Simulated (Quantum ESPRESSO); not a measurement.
## TaRu under changes of volume

One of the cells (16.122 Å³/atom); the others are scaled copies at fixed shape and fractional positions:

```
Ta Ru
1.0
     1.65412   -2.34161    0.00000
     1.65412    2.34161    0.00000
     0.00000    0.00000    4.16242
Ta Ru
1 1
Direct
  0.50000 0.50000 0.50000
  0.00000 0.00000 0.00000
```

The cell comes from a database or a generator and needn't be the stable form of this composition.

| Quantity | Value |
| --- | --- |
| Program | Quantum ESPRESSO 7.5 |
| Functional | LDA |
| Potentials or basis | GBRV 1.5 LDA |
| Cutoff | 762 eV |
| Density cutoff | 6095 eV |
| k mesh | 10 × 10 × 7 |
| Occupations | fermi-dirac, width 0.05 eV |
| Spin | no spin polarisation |

| volume (Å³/atom) | energy over the lowest point (meV/atom) | pressure (GPa) |
| --- | --- | --- |
| 15.155 | 0.00 | 1.3 |
| 15.477 | 3.19 | -4.4 |
| 15.800 | 17.27 | -9.5 |
| 16.122 | 41.05 | -14.0 |
| 16.445 | 73.49 | -18.1 |
| 16.767 | ? | ? |
| 17.090 | 160.79 | -25.0 |

Question: What does the run at 16.767 Å³/atom give?

Answer: Energy over the lowest point 113.68 meV/atom; pressure -21.7 GPa.

Worked out: A Birch-Murnaghan fit of order 3 (a polynomial in V^(-2/3)) to the other rows has its minimum at 15.23 Å³/atom with B0 = V·E''(V) = 278 GPa and B' = 4.4 at fixed shape and positions, which overstates the stiffness. It gives 113.63 meV/atom at 16.767 Å³/atom, against the run's 113.68, and -dE/dV = -21.7 GPa, against -21.7.

Energies are extrapolated to zero smearing.

Run times: 7 timed runs behind this (LDA single point; inputs of 2 atoms) needed 32 to 45 s of wall time each (median 33 s), on 2 MPI ranks of Arm Neoverse V1. Launch command: `OMP_NUM_THREADS=1 mpirun -n 2 pw.x -nk 2 -in pw.in > pw.out`. The hosts were shared with other jobs, which can slow a run.
